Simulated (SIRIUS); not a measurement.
# CuPd (Skaergaardite) (Pm-3m) in SIRIUS: notebook, part 3 of 3

SIRIUS 7.12.0. The steps go on from the part before.

## 6. Single point, PBE

Contents of sirius.json:

```json
{
  "control": {
    "processing_unit": "cpu",
    "std_evp_solver_name": "lapack",
    "gen_evp_solver_name": "lapack",
    "verbosity": 2,
    "print_forces": true,
    "ortho_rf": true,
    "use_second_variation": true,
    "rmt_max": 3.0,
    "num_bands_to_print": 24,
    "save_wf": true
  },
  "parameters": {
    "electronic_structure_method": "full_potential_lapwlo",
    "xc_functionals": ["XC_GGA_X_PBE", "XC_GGA_C_PBE"],
    "core_relativity": "dirac",
    "valence_relativity": "iora",
    "num_fv_states": 30,
    "smearing": "fermi_dirac",
    "smearing_width": 0.0110247967,
    "pw_cutoff": 20,
    "gk_cutoff": 3.78,
    "lmax_apw": 11,
    "lmax_rho": 8,
    "lmax_pot": 8,
    "num_mag_dims": 0,
    "auto_rmt": 0,
    "ngridk": [9, 9, 9],
    "shiftk": [0, 0, 0],
    "num_dft_iter": 80,
    "energy_tol": 1e-07,
    "density_tol": 1e-05,
    "use_symmetry": true
  },
  "settings": {"tol_ne": 1e-10},
  "iterative_solver": {"type": "exact"},
  "mixer": {"type": "anderson", "beta": 0.5, "max_history": 8},
  "unit_cell": {
    "lattice_vectors": [[5.6465016604, 0.0, 0.0], [0.0, 5.6465016604, 0.0], [0.0, 0.0, 5.6465016604]],
    "atom_types": ["Cu", "Pd"],
    "atom_files": {"Cu": "Cu.json", "Pd": "Pd.json"},
    "atoms": {"Cu": [[0.0, 0.0, 0.0]], "Pd": [[0.5, 0.5, 0.5]]}
  }
}
```

Contents of Cu.json:

```json
{
  "name": "copper",
  "symbol": "Cu",
  "number": 29,
  "mass": 63.546,
  "rmin": 1e-06,
  "rmt": 2.33,
  "nrmt": 800,
  "rinf": 15.61,
  "core": "1s2s2p",
  "valence": [
    {"basis": [{"enu": 0.06, "dme": 0, "n": 0, "auto": 0}, {"enu": 0.06, "dme": 1, "n": 0, "auto": 0}]},
    {"l": 0, "n": 1, "basis": [{"enu": 0.16, "dme": 0, "n": 0, "auto": 0}]},
    {"l": 1, "n": 2, "basis": [{"enu": 0.16, "dme": 0, "n": 0, "auto": 0}]},
    {"l": 2, "n": 3, "basis": [{"enu": 0.16, "dme": 0, "n": 0, "auto": 0}]},
    {"l": 3, "n": 4, "basis": [{"enu": 0.16, "dme": 0, "n": 0, "auto": 0}]}
  ],
  "lo": [
    {"l": 0, "basis": [{"enu": 0.16, "dme": 0, "n": 0, "auto": 0}, {"enu": 0.16, "dme": 1, "n": 0, "auto": 0}]},
    {
      "l": 0,
      "basis": [{"enu": -3.8459, "dme": 0, "n": 3, "auto": 1}, {"enu": -3.8459, "dme": 1, "n": 3, "auto": 1}]
    },
    {
      "l": 0,
      "basis": [{"enu": -3.8459, "dme": 1, "n": 3, "auto": 1}, {"enu": 0.16, "dme": 0, "n": 0, "auto": 0}]
    },
    {"l": 0, "basis": [{"enu": 0.16, "dme": 0, "n": 0, "auto": 0}, {"enu": 3.1072, "dme": 0, "n": 0, "auto": 0}]},
    {"l": 1, "basis": [{"enu": 0.16, "dme": 0, "n": 0, "auto": 0}, {"enu": 0.16, "dme": 1, "n": 0, "auto": 0}]},
    {
      "l": 1,
      "basis": [{"enu": -2.3053, "dme": 0, "n": 3, "auto": 1}, {"enu": -2.3053, "dme": 1, "n": 3, "auto": 1}]
    },
    {
      "l": 1,
      "basis": [{"enu": -2.3053, "dme": 1, "n": 3, "auto": 1}, {"enu": 0.16, "dme": 0, "n": 0, "auto": 0}]
    },
    {"l": 1, "basis": [{"enu": 0.16, "dme": 0, "n": 0, "auto": 0}, {"enu": 3.5493, "dme": 0, "n": 0, "auto": 0}]},
    {"l": 2, "basis": [{"enu": 0.16, "dme": 0, "n": 0, "auto": 0}, {"enu": 0.16, "dme": 1, "n": 0, "auto": 0}]},
    {"l": 2, "basis": [{"enu": 0.16, "dme": 1, "n": 0, "auto": 0}, {"enu": 0.16, "dme": 2, "n": 0, "auto": 0}]},
    {"l": 2, "basis": [{"enu": 0.16, "dme": 0, "n": 0, "auto": 0}, {"enu": 3.0335, "dme": 0, "n": 0, "auto": 0}]},
    {"l": 3, "basis": [{"enu": 0.16, "dme": 0, "n": 0, "auto": 0}, {"enu": 0.16, "dme": 1, "n": 0, "auto": 0}]},
    {"l": 3, "basis": [{"enu": 0.16, "dme": 0, "n": 0, "auto": 0}, {"enu": 3.3651, "dme": 0, "n": 0, "auto": 0}]}
  ],
  "free_atom": [... radial grid and density of the free atom, the start of the SCF ...]
}
```

Contents of Pd.json:

```json
{
  "name": "palladium",
  "symbol": "Pd",
  "number": 46,
  "mass": 106.42,
  "rmin": 1e-06,
  "rmt": 2.48,
  "nrmt": 800,
  "rinf": 14.72,
  "core": "1s2s2p3s3p3d",
  "valence": [
    {"basis": [{"enu": 0.06, "dme": 0, "n": 0, "auto": 0}, {"enu": 0.06, "dme": 1, "n": 0, "auto": 0}]},
    {"l": 0, "n": 1, "basis": [{"enu": 0.16, "dme": 0, "n": 0, "auto": 0}]},
    {"l": 1, "n": 2, "basis": [{"enu": 0.16, "dme": 0, "n": 0, "auto": 0}]},
    {"l": 2, "n": 3, "basis": [{"enu": 0.16, "dme": 0, "n": 0, "auto": 0}]},
    {"l": 3, "n": 4, "basis": [{"enu": 0.16, "dme": 0, "n": 0, "auto": 0}]}
  ],
  "lo": [
    {"l": 0, "basis": [{"enu": 0.16, "dme": 0, "n": 0, "auto": 0}, {"enu": 0.16, "dme": 1, "n": 0, "auto": 0}]},
    {"l": 0, "basis": [{"enu": -2.81, "dme": 0, "n": 4, "auto": 1}, {"enu": -2.81, "dme": 1, "n": 4, "auto": 1}]},
    {"l": 0, "basis": [{"enu": -2.81, "dme": 1, "n": 4, "auto": 1}, {"enu": 0.16, "dme": 0, "n": 0, "auto": 0}]},
    {"l": 0, "basis": [{"enu": 0.16, "dme": 0, "n": 0, "auto": 0}, {"enu": 2.7615, "dme": 0, "n": 0, "auto": 0}]},
    {"l": 1, "basis": [{"enu": 0.16, "dme": 0, "n": 0, "auto": 0}, {"enu": 0.16, "dme": 1, "n": 0, "auto": 0}]},
    {
      "l": 1,
      "basis": [{"enu": -1.5649, "dme": 0, "n": 4, "auto": 1}, {"enu": -1.5649, "dme": 1, "n": 4, "auto": 1}]
    },
    {
      "l": 1,
      "basis": [{"enu": -1.5649, "dme": 1, "n": 4, "auto": 1}, {"enu": 0.16, "dme": 0, "n": 0, "auto": 0}]
    },
    {"l": 1, "basis": [{"enu": 0.16, "dme": 0, "n": 0, "auto": 0}, {"enu": 3.1517, "dme": 0, "n": 0, "auto": 0}]},
    {"l": 2, "basis": [{"enu": 0.16, "dme": 0, "n": 0, "auto": 0}, {"enu": 0.16, "dme": 1, "n": 0, "auto": 0}]},
    {"l": 2, "basis": [{"enu": 0.16, "dme": 1, "n": 0, "auto": 0}, {"enu": 0.16, "dme": 2, "n": 0, "auto": 0}]},
    {"l": 2, "basis": [{"enu": 0.16, "dme": 0, "n": 0, "auto": 0}, {"enu": 2.6964, "dme": 0, "n": 0, "auto": 0}]},
    {"l": 3, "basis": [{"enu": 0.16, "dme": 0, "n": 0, "auto": 0}, {"enu": 0.16, "dme": 1, "n": 0, "auto": 0}]},
    {"l": 3, "basis": [{"enu": 0.16, "dme": 0, "n": 0, "auto": 0}, {"enu": 2.9891, "dme": 0, "n": 0, "auto": 0}]}
  ],
  "free_atom": [... radial grid and density of the free atom, the start of the SCF ...]
}
```

Contents of sirius_start.json:

```json
{
  "control": {
    "processing_unit": "cpu",
    "std_evp_solver_name": "lapack",
    "gen_evp_solver_name": "lapack",
    "verbosity": 1,
    "print_forces": false,
    "ortho_rf": true,
    "use_second_variation": true,
    "rmt_max": 3.0,
    "num_bands_to_print": 24,
    "save_wf": false
  },
  "parameters": {
    "electronic_structure_method": "full_potential_lapwlo",
    "xc_functionals": ["XC_LDA_X", "XC_LDA_C_PW"],
    "core_relativity": "dirac",
    "valence_relativity": "iora",
    "num_fv_states": 30,
    "smearing": "fermi_dirac",
    "smearing_width": 0.0055123983,
    "pw_cutoff": 20,
    "gk_cutoff": 3.02,
    "lmax_apw": 11,
    "lmax_rho": 8,
    "lmax_pot": 8,
    "num_mag_dims": 0,
    "auto_rmt": 0,
    "ngridk": [4, 4, 4],
    "shiftk": [0, 0, 0],
    "num_dft_iter": 30,
    "energy_tol": 0.01,
    "density_tol": 0.05,
    "use_symmetry": true
  },
  "settings": {"tol_ne": 1e-10},
  "iterative_solver": {"type": "exact"},
  "mixer": {"type": "anderson", "beta": 0.5, "max_history": 8},
  "unit_cell": {
    "lattice_vectors": [[5.6465016604, 0.0, 0.0], [0.0, 5.6465016604, 0.0], [0.0, 0.0, 5.6465016604]],
    "atom_types": ["Cu", "Pd"],
    "atom_files": {"Cu": "Cu.json", "Pd": "Pd.json"},
    "atoms": {"Cu": [[0.0, 0.0, 0.0]], "Pd": [[0.5, 0.5, 0.5]]}
  }
}
```

Potentials or basis: all-electron FP-LAPW, apw+lo standard.

The run is started by

```console
$ OMP_NUM_THREADS=1 sirius.scf --input=sirius_start.json --output=start.json
$ OMP_NUM_THREADS=1 sirius.scf --input=sirius.json --output=output.json --task=1
```

Output:

```text
[info] SIRIUS version : 7.12.0
[info] number of MPI ranks           : 1
[info] MPI grid                      : 1 1
[info] maximum number of OMP threads : 1
[fft] FFT context for density and potential
[fft] =====================================
[fft]   plane wave cutoff                     : 20
[fft]   grid size                             : 40 40 40   total : 64000
[fft]   grid limits                           : -19 20   -19 20   -19 20
[fft]   number of G-vectors within the cutoff : 24303
[fft]   number of G-shells                    : 672
[fft] FFT context for coarse grid
[fft] =====================================
[fft]   plane wave cutoff                     : 7.56
[fft]   grid size                             : 16 16 16   total : 4096
[fft]   grid limits                           : -7 8   -7 8   -7 8
[fft]   number of G-vectors within the cutoff : 1357
[fft]   number of G-shells                    : 55
[unit cell] lattice vectors
[unit cell]   a1 :       5.6465016604      0.0000000000      0.0000000000
[unit cell]   a2 :       0.0000000000      5.6465016604      0.0000000000
[unit cell]   a3 :       0.0000000000      0.0000000000      5.6465016604
[unit cell] reciprocal lattice vectors
[unit cell]   b1 :       1.1127571876      0.0000000000      0.0000000000
[unit cell]   b2 :       0.0000000000      1.1127571876      0.0000000000
[unit cell]   b3 :       0.0000000000      0.0000000000      1.1127571876
[unit cell] unit cell volume :       180.02730516 [a.u.^3]
[unit cell] 1/sqrt(omega)    :         0.07452995
[unit cell] MT volume        :       116.87700241 (64.92%)
[unit cell] IT volume        :        63.15030275 (35.08%)
[unit cell] number of atom types : 2
[unit cell] type id : 0 symbol : Cu mt_radius :   2.330000 num_atoms : 1
[unit cell] type id : 1 symbol : Pd mt_radius :   2.480000 num_atoms : 1
[unit cell] total number of atoms : 2
[unit cell] number of symmetry classes : 2
[unit cell] atom id  type id  class id             position                      vector_field
[unit cell] ------------------------------------------------------------------------------------------
[unit cell]      0        0        0      0.00000   0.00000   0.00000      0.00000   0.00000   0.00000
[unit cell]      1        1        1      0.50000   0.50000   0.50000      0.00000   0.00000   0.00000
[unit cell] atom id         position (Cartesian, a.u.)
[unit cell] ---------------------------------------------
[... 378 lines left out ...]
[generate_core_charge_density]   n,l,k : 2 1 1  energy :         -33.86467208
[generate_core_charge_density]   n,l,k : 2 1 2  energy :         -33.11132287
[generate_core_charge_density] atom class : 1
[generate_core_charge_density]   n,l,k : 1 0 1  energy :        -887.30561981
[generate_core_charge_density]   n,l,k : 2 0 1  energy :        -129.24595098
[generate_core_charge_density]   n,l,k : 2 1 1  energy :        -119.85842432
[generate_core_charge_density]   n,l,k : 2 1 2  energy :        -113.99997408
[generate_core_charge_density]   n,l,k : 3 0 1  energy :         -23.03880126
[generate_core_charge_density]   n,l,k : 3 1 1  energy :         -19.33416259
[... 32 lines left out ...]
[find] valence_eval_sum               :     -32.34639601
[find] core_eval_sum                  :   -3930.26617376
[find] kinetic energy                 :    6953.54292114
[find] enuc                           :   -8123.70361370
[find] <rho|V^{XC}>                   :    -276.00782519
[find] <rho|E^{XC}>                   :    -211.84925634
[find] <mag|B^{XC}>                   :       0.00000000
[find] <rho|V^{H}>                    :  -10640.14766572
[find] smearing (-TS)                 :      -0.01462101
[find] SCF correction                 :       0.00000443
[find] Total energy                   :   -6702.08377733 (Ha),  -13404.16755466 (Ry)
[find] Free energy (E-TS)             :   -6702.09839834 (Ha),  -13404.19679668 (Ry)
[find] band gap (eV)                  :       0.00000000
[find] Efermi                         :       0.28360885
[find] iteration : 10, RMS (target) : 2.4455e-06 (1.0000e-05) , energy difference (target) : -8.2773e-08 (1.0000e-07)
[find] converged after 11 SCF iterations!
[find] Charges and magnetic moments
[find] --------------------------------------------------------------------------------
[find] atom      charge    core leakage
[find] --------------------------------------------------------------------------------
[find]    0   28.119789    9.766032e-15
[find]    1   44.861917    1.235657e-08
[find] total core leakage    : 1.23565847e-08
[find] interstitial charge   : 2.018291
[find] total charge          : 74.999997
[find] Energy
[find] --------------------------------------------------------------------------------
[find] valence_eval_sum               :     -32.34639601
[find] core_eval_sum                  :   -3930.26617376
[find] kinetic energy                 :    6953.54292114
[find] enuc                           :   -8123.70361370
[find] <rho|V^{XC}>                   :    -276.00782519
[find] <rho|E^{XC}>                   :    -211.84925634
[find] <mag|B^{XC}>                   :       0.00000000
[find] <rho|V^{H}>                    :  -10640.14766572
[find] smearing (-TS)                 :      -0.01462101
[find] SCF correction                 :       0.00000443
[find] Total energy                   :   -6702.08377733 (Ha),  -13404.16755466 (Ry)
[find] Free energy (E-TS)             :   -6702.09839834 (Ha),  -13404.19679668 (Ry)
[find] band gap (eV)                  :       0.00000000
[find] Efermi                         :       0.28360885
[ground_state]
[ground_state] ==== total Forces in Ha/bohr =====
[ground_state] atom:    0, force:       0.0000000      0.0000000      0.0000000
[ground_state] atom:    1, force:       0.0000000      0.0000000      0.0000000
[ground_state] ==== contribution from density =====
[ground_state] atom:    0, force:       0.0000000      0.0000000      0.0000000
[ground_state] atom:    1, force:       0.0000000      0.0000000      0.0000000
[ground_state] ==== contribution from Hartree potential =====
[ground_state] atom:    0, force:       0.0000000      0.0000000      0.0000000
[ground_state] atom:    1, force:       0.0000000      0.0000000      0.0000000
[ground_state] ==== contribution from IBS =====
[ground_state] atom:    0, force:       0.0000000      0.0000000      0.0000000
[ground_state] atom:    1, force:       0.0000000      0.0000000      0.0000000
```

Run time: 2.2 min. Hardware: 1 thread of Intel Xeon Platinum 8175M at 2.50GHz (Skylake/Cascade Lake), shared host; peak memory 0.43 GiB.

Results:

```yaml
Free_energy: -182373.3882 eV
Band_gap_on_the_k_mesh: none (metal or under the smearing width)
All_electrons_inside_the_program's_atomic_spheres: Pd 44.86; Cu 28.12 (radii Cu 2.33, Pd 2.48 bohr)
```

## 7. The runs side by side

| smearing | gap on the mesh (eV) |
| --- | --- |
| fermi-dirac 0.01 eV | none |
| fermi-dirac 0.03 eV | none |
| fermi-dirac 0.1 eV | none |
| fermi-dirac 0.2 eV | none |
| fermi-dirac 0.3 eV | none |

Alike in all rows: task single point; level PBE; potentials or basis all-electron FP-LAPW, apw+lo standard; no spin polarisation; cell as given; k mesh 9 × 9 × 9; cutoff (eV) 194.

Every run on the cell as given and a fine mesh finds a metal.

Compare energies only between runs with the same functional and basis.
